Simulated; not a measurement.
A plane-wave DFT run (scalar-relativistic PAW potentials unless the input names others): input and command.

```yaml
crystal:
  lattice:
    - [0.0, 2.2863730475, 2.2863730475]
    - [2.2863730475, 0.0, 2.2863730475]
    - [2.2863730475, 2.2863730475, 0.0]
  atoms:
    - { symbol: Li, position: [0.25, 0.25, 0.25] }
    - { symbol: Li, position: [0.75, 0.75, 0.75] }
    - { symbol: O, position: [0.0, 0.0, 0.0] }
basis:
  ecutwfc: 500
kpoints:
  mp_grid: { grid: [1, 1, 1] }
hamiltonian:
  xc: r2scan
scf:
  occupations: { method: gaussian, width: 0.02 }
  max_iter: 80
output:
  forces: true
  eigenvalues: true
  stress: true
```

```bash
dft run input.yaml --threads 1 --pin off --max-ram 2560MiB --backend cpu --events-out ev --progress --plain --runs-dir out
```

Abridged log:
```
Pseudopotentials: kind: paw
Pseudopotential: Li, paw, valence charge 3, recommended cutoff 500 eV (meta_gga)
Pseudopotential: O, paw, valence charge 6, recommended cutoff 500 eV (meta_gga)
Functional definition: r2SCAN
Crystal: 3 atoms, lattice volume = 23.904 Å³
Basis set: ecut = 500 eV, 609 PW (Γ), exchange–correlation on 96×96×96 points (64 copies of the dense FFT grid, shifted against one another)
Bands: 10, of which v1, the nominal top of the filled ones, is band 6 counted from 1 (5 counted from 0)
Symmetry: 48 space group operations
Space group: Fm-3m (ITA 225), of the structure as read, at distance tolerance 2.9e-5 Å
k-points: 1
Initial density: superposition of atomic densities (neutral atoms: chi_scale 0, normalization atom), corrected by the library's trained network
Initial wavefunctions: pseudopotential atomic-orbital guess
Functional: x = r2scan, c = r2scan; τ floored in thin density (d = 2e-4 eV/Å³)
SCF iter   1: F=—  HF=-975.058682 eV  |F-HF|=—  |Δ(HF+E_count)|=         —  Δρ=1.26e-1  dr2=3.91e0  dr2_τ=6.18e-1  ethr=1.77e-3  ⟨swp⟩=6.0  Hψ=56  notcnv=0
SCF iter   2: F=—  HF=-974.047871 eV  |F-HF|=—  |Δ(HF+E_count)|=    1.01e0  Δρ=5.70e-2  dr2=3.03e-1  dr2_τ=1.44e-1  ethr=1.77e-3  ⟨swp⟩=3.0  Hψ=28  notcnv=0
SCF iter   3: F=—  HF=-974.027020 eV  |F-HF|=—  |Δ(HF+E_count)|=   2.09e-2  Δρ=1.87e-2  dr2=4.18e-2  dr2_τ=4.34e-3  ethr=1.77e-3  ⟨swp⟩=2.0  Hψ=17  notcnv=0
SCF iter   4: F=—  HF=-974.044398 eV  |F-HF|=—  |Δ(HF+E_count)|=   1.74e-2  Δρ=7.08e-4  dr2=2.71e-5  dr2_τ=8.83e-6  ethr=3.48e-4  ⟨swp⟩=3.0  Hψ=18  notcnv=0
SCF iter   5: F=—  HF=-974.044447 eV  |F-HF|=—  |Δ(HF+E_count)|=   4.85e-5  Δρ=1.55e-4  dr2=2.79e-6  dr2_τ=8.96e-7  ethr=2.26e-7  ⟨swp⟩=2.0  Hψ=14  notcnv=0
SCF iter   6: F=-974.044449 eV  HF=-974.044449 eV  |F-HF|=3.82e-8  |Δ(HF+E_count)|=   2.38e-6  Δρ=9.97e-6  dr2=1.30e-8  dr2_τ=3.67e-9  ethr=8.33e-10  ⟨swp⟩=3.0  Hψ=34  notcnv=0
SCF 1 converged in 6 iterations: F = -974.044449 eV  dr2 = 1.30e-8
SCF converged after 6 iterations
Free energy (F): -974.044449 eV
Harris-Foulkes:  -974.044449 eV  (|F-HF|=3.82e-8)
Internal energy: -974.044449 eV  (E = F + TS)
E sigma→0 (E₀):  -974.044449 eV
Fermi energy:    7.779064 eV
--- Forces (eV/Å), atoms counted from 1 ---
  atom   1  Li     0.00000000     0.00000000     0.00000000
  atom   2  Li     0.00000000     0.00000000     0.00000000
  atom   3  O      0.00000000     0.00000000     0.00000000
--- Stress (GPa, compression-positive) ---
       50.332661       0.000000       0.000000
        0.000000      50.332661       0.000000
        0.000000       0.000000      50.332661
  P = ⅓ Tr σ = 50.3327 GPa (503.327 kbar)
```

Problem. What is wrong with this input?

Solution. The fault is one k-point for a small cell (kpoints.mp_grid.grid: [8, 8, 8] → [1, 1, 1], the first being the value of the sound run). Setting it back cures it. The run converged all the same, with an energy at zero smearing 2.7 eV/atom above the reference's, pressure 50.33 GPa, largest force 0.000 eV/Å, gap on the mesh 4.53 eV, so convergence alone doesn't show that an input is right. A reference run on usual settings, whose relaxation ended at this geometry, converged, and the end of its own relaxation has pressure 0.01 GPa, largest force 0.000 eV/Å, gap on the mesh 5.77 eV.

It took 0.64 s on 1 thread of Arm Neoverse V2, on a shared host, peak memory 0.29 GiB.